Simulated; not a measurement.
input.yaml:

```yaml
crystal:
  lattice:
    - [3.6716772866, 0.0, 0.0]
    - [0.0, 3.6716772866, 0.0]
    - [0.0, 0.0, 5.7791835698]
  atoms:
    - { symbol: Fe, position: [0.0, 0.0, 0.0], spin: 2.5, spin_axis: [0.0, 0.0, 1.0] }
    - { symbol: Fe, position: [0.5, 0.5, 0.0], spin: 2.5, spin_axis: [0.0, 0.0, 1.0] }
    - { symbol: Fe, position: [0.0, 0.5, 0.3148209501], spin: 2.5, spin_axis: [0.0, 0.0, 1.0] }
    - { symbol: Fe, position: [0.5, 0.0, 0.6851790499], spin: 2.5, spin_axis: [0.0, 0.0, 1.0] }
    - { symbol: As, position: [0.0, 0.5, 0.7350341252] }
    - { symbol: As, position: [0.5, 0.0, 0.2649658748] }
basis:
  ecutwfc: 420
  ecutrho_ratio: 4
kpoints:
  mp_grid: { grid: [8, 8, 6] }
hamiltonian:
  xc: pbe
scf:
  occupations: { method: gaussian, width: 0.05 }
output:
  forces: true
  stress: true
  eigenvalues: true
  populations: true
magnetization:
  noncollinear: true
  spin_orbit: true
relax:
  f_tol: 0.02
  max_steps: 40
  cell: { stress_tol: 0.2, fix: [volume] }
```

Launched as:
```sh
dft run input.yaml --threads 4 --pin off --max-ram 7168MiB --backend cpu --events-out ev --progress --plain --runs-dir out
```

The chain of runs began from a cell as deposited in COD, expanded in volume.

Output, machine lines left out:

```
Pseudopotentials: kind: paw_fr
Pseudopotential: Fe, paw_fr, valence charge 16, recommended cutoff 420 eV (normal), Fe.paw#standard-fr
Pseudopotential: As, paw_fr, valence charge 15, recommended cutoff 420 eV (normal), As.paw#standard-fr
Crystal: 6 atoms, lattice volume = 77.910 Å³
Basis set: ecut = 420 eV, 1531 PW (Γ), exchange–correlation on 50×50×80 points (8 copies of the dense FFT grid, shifted against one another)
Bands: 114, of which v1, the nominal top of the filled ones, is band 94 counted from 1 (93 counted from 0)
Symmetry: 8 space group operations + 8 with time reversal
Magnetic group: BNS 129.417 (UNI 1077), of the structure as read, at distance tolerance 4.3e-5 Å
k-points: 60 of 384 (time reversal used)
Projection manifold: j_resolved (fully-relativistic pseudo-atomic orbitals)
Initial density: superposition of atomic densities (chi_scale 0.1, normalization cell)
Starting moments: Σ|m| = 10 μB on 4 of 6 sites
Initial wavefunctions: pseudopotential atomic-orbital guess
Functional: x = pbe(κ = 0.804, μ = 0.21951), c = pbe(β = 0.06672)
```

SCF trace (energy estimate counted from the last row; the run made several SCF loops, for ionic steps, more bands or searches for a lower state, numbered loop.iteration):
```tsv
iteration	ΔE (eV)	density residual (eV)	M (μB)
1.1	-1.115	2.40e1	7.52e0
1.2	-2.085	4.52e1	6.58e0
1.3	-0.544	1.25e1	7.23e0
1.4	-0.034	1.96e0	7.13e0
1.5	0.126	6.17e-1	7.00e0
1.6	0.116	3.08e-1	7.07e0
1.7	0.097	1.12e-1	6.86e0
1.8	0.078	1.46e-1	6.87e0
1.9	0.063	2.93e-3	6.79e0
1.10	0.049	5.64e-3	6.76e0
1.11	0.039	5.37e-3	6.72e0
1.12	0.031	2.18e-2	6.71e0
1.13	0.024	7.33e-4	6.68e0
…	…	…	…
3.5	0.000	1.09e-8	6.49e0
3.6	0.000	4.03e-8	6.49e0
3.7	0.000	7.01e-9	6.49e0
3.8	0.000	8.06e-12	6.49e0
```

```
SCF converged after 8 iterations
Magnetization: |M| = 6.4855 μB,  M = ( 0.0000,  0.0000, +6.4855) μB
Absolute magnetization: 7.0492 μB (∫|m|, with the PAW one-centre terms)
  site 0: m = ( 0.0000,  0.0000, +0.8065) μB, |m| = 0.8065 μB  (R = 0.99 Å)
  site 1: m = (+0.0000,  0.0000, +0.8065) μB, |m| = 0.8065 μB  (R = 0.99 Å)
  site 2: m = ( 0.0000,  0.0000, +2.4791) μB, |m| = 2.4791 μB  (R = 1.00 Å)
  site 3: m = (+0.0000, +0.0000, +2.4791) μB, |m| = 2.4791 μB  (R = 1.00 Å)
  site 4: m = ( 0.0000,  0.0000, -0.0380) μB, |m| = 0.0380 μB  (R = 0.99 Å)
  site 5: m = (+0.0000, +0.0000, -0.0380) μB, |m| = 0.0380 μB  (R = 0.99 Å)
Free energy (F): -27635.624121 eV
E sigma→0 (E₀):  -27635.621069 eV
Entropy (-TS):   -0.006104 eV (-1.017 meV/atom)
Fermi energy:    17.503472 eV
--- Forces (eV/Å), atoms counted from 1 ---
  atom   1  Fe     0.00000000     0.00000000     0.00000000
  atom   2  Fe     0.00000000     0.00000000     0.00000000
  atom   3  Fe     0.00000000     0.00000000    -0.00328817
  atom   4  Fe     0.00000000     0.00000000     0.00328817
  atom   5  As     0.00000000     0.00000000     0.01571573
  atom   6  As     0.00000000     0.00000000    -0.01571573
--- Stress (GPa, compression-positive) ---
       -0.100735       0.000000       0.000000
        0.000000      -0.100735       0.000000
        0.000000       0.000000      -0.377690
  P = ⅓ Tr σ = -0.1931 GPa (-1.931 kbar)
--- Relaxed structure (2 steps of the walk, 2 accepted, 1 SCFs on fresh bases) ---
  F+E_penalty+E_count = -27635.62412094 eV   max|allowed force component| = 1.572e-2 eV/Å   (the final SCF, on the basis selected at the relaxed cell)
  cell:  # Å, volume = 77.9104 Å³
    - [3.67375, 0.00000, 0.0]
    - [0.00000, 3.67375, 0.0]
    - [0.0, 0.0, 5.77267]
  atoms:
    - { symbol: Fe, position: [0.00000, 0.00000, 0.0] }
    - { symbol: Fe, position: [0.5, 0.5, 0.0] }
    - { symbol: Fe, position: [0.00000, 0.5, 0.31473] }
    - { symbol: Fe, position: [0.5, 0.00000, 0.68527] }
    - { symbol: As, position: [0.00000, 0.5, 0.73520] }
    - { symbol: As, position: [0.5, 0.00000, 0.26480] }
--- Löwdin populations: 6 sites ---
  site symbol       q [e]
     0     Fe     15.7371
     1     Fe     15.7371
     2     Fe     15.4892
     3     Fe     15.4892
     4     As     15.3643
     5     As     15.3643
```

In short (PBE+SOC): energy lowered by 0.0 meV/atom, pressure -0.2 GPa, gap on the mesh zero (metallic), site spin moments Fe 0.78, 2.38 μB.

Run time: 4.2 min on 4 threads of Arm Neoverse V2 (shared host), peak memory 1.6 GiB.

Site moments are of spin, integrated over Gaussian weights of 0.5 Å, which gives about a tenth less on f atoms than spheres do. Only parallel moments were tried, so the real magnetic order may be another.
